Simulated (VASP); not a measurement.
The system is LaS.

```
La S
1.0
     0.00000    2.94160    2.94160
     2.94160    0.00000    2.94160
     2.94160    2.94160    0.00000
La S
1 1
Cartesian
  0.0000 0.0000 0.0000
  2.9416 2.9416 2.9416
```

The cell is a database's computed one.

* Program: VASP 6.6.1
* Task: relaxation of cell and atoms
* Functional: PBEsol
* Potentials or basis: VASP PAW PBE potentials, release 64 (La, S)
* Cutoff: 600 eV
* k mesh: 12 × 12 × 12
* Occupations: gaussian, width 0.1 eV
* Spin: no spin polarisation

At the start: pressure -3.3 GPa; volume 25.45 Å³/atom.

Q: Where does the relaxation end?

A: Over 3 steps the energy falls by 11.1 meV/atom and the volume is 24.44 Å³/atom (-4.0 %); space group Fm-3m (No. 225, to 0.05 Å).

Step by step:
| step | energy change (eV) | largest force (eV/Å) | pressure (GPa) | volume (Å³) |
| --- | --- | --- | --- | --- |
| 1 | 0.0000 | 0.0000 | -3.35 | 50.91 |
| 2 | -0.0026 | 0.0000 | 3.63 | 47.09 |
| 3 | -0.0221 | 0.0000 | -0.02 | 48.88 |

Final structure:
```cif
data_structure
_symmetry_space_group_name_H-M 'P 1'
_symmetry_Int_Tables_number 1
_cell_length_a 4.1041
_cell_length_b 4.1041
_cell_length_c 4.1041
_cell_angle_alpha 60.000
_cell_angle_beta 60.000
_cell_angle_gamma 60.000
_cell_volume 48.88
loop_
_atom_site_label
_atom_site_type_symbol
_atom_site_fract_x
_atom_site_fract_y
_atom_site_fract_z
_atom_site_occupancy
La1 La 0.00000 0.00000 0.00000 1
S1 S 0.50000 0.50000 0.50000 1
```

Caveat: the PAW data sets were made with another functional, which shifts forces and pressure a little.

Run time: the PBEsol cell relaxation behind this (2 atoms in its input) took 4.4 min of wall time on one MPI rank of Intel Xeon 6975P-C (Granite Rapids). The command was `mpirun -np 1 vasp_std > vasp.out`. The host was shared with other jobs, which can slow a run.
